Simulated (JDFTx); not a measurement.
**BaO under changes of volume**

One of the cells (20.797 Å³/atom); the others are scaled copies at fixed shape and fractional positions:

```
CELL_PARAMETERS angstrom
0.00000 2.75000 2.75000
2.75000 0.00000 2.75000
2.75000 2.75000 0.00000
ATOMIC_POSITIONS crystal
Ba 0.00000 0.00000 0.00000
O 0.50000 0.50000 0.50000
```

- Program: JDFTx 1.7.0 (patched build)
- Functional: LDA
- Potentials or basis: PseudoDojo-SR-LDA-0.4.1-standard
- Cutoff: 1143 eV
- Density cutoff: 9143 eV
- k mesh: 8 × 8 × 8
- Occupations: fermi-dirac, width 0.05 eV
- Spin: no spin polarisation

| volume (Å³/atom) | energy over the lowest point (meV/atom) | pressure (GPa) | gap on the mesh (eV) |
| --- | --- | --- | --- |
| 19.549 | ? | ? | ? |
| 19.965 | 0.97 | 1.3 | 1.64 |
| 20.381 | 0.00 | -0.5 | 1.72 |
| 20.797 | 3.43 | -2.1 | 1.80 |
| 21.213 | 10.77 | -3.5 | 1.87 |
| 21.629 | 21.59 | -4.8 | 1.94 |
| 22.045 | 35.52 | -5.9 | 2.00 |

Task: What does the run at 19.549 Å³/atom give?

Result: Energy over the lowest point 6.86 meV/atom; pressure 3.3 GPa; gap on the mesh 1.54 eV.

Worked out: A Birch-Murnaghan fit of order 3 (a polynomial in V^(-2/3)) to the other rows has its minimum at 20.26 Å³/atom with B0 = V·E''(V) = 85 GPa and B' = 4.7. It gives 6.87 meV/atom at 19.549 Å³/atom, against the run's 6.86, and -dE/dV = 3.3 GPa, against 3.3. A straight line through the other rows of the gap, of slope 3.65 eV per unit of ln V (its deformation potential), extrapolates to 1.57 eV, against the run's 1.54.

Energies are extrapolated to zero smearing.

Caveats: this release of the barium file is off; spin-orbit coupling is left out, which moves the levels of the heavy elements.

A mesh can miss the band edges.

Cost: 7 timed runs behind this (LDA equation of state; inputs of 2 atoms) took 3.1 to 3.6 min of wall time each (median 3.4 min), on one thread of Arm Neoverse N1. Launch command: `jdftx -c 1 -i BaO.in -o BaO.out`. The hosts were shared, so the times are rough.
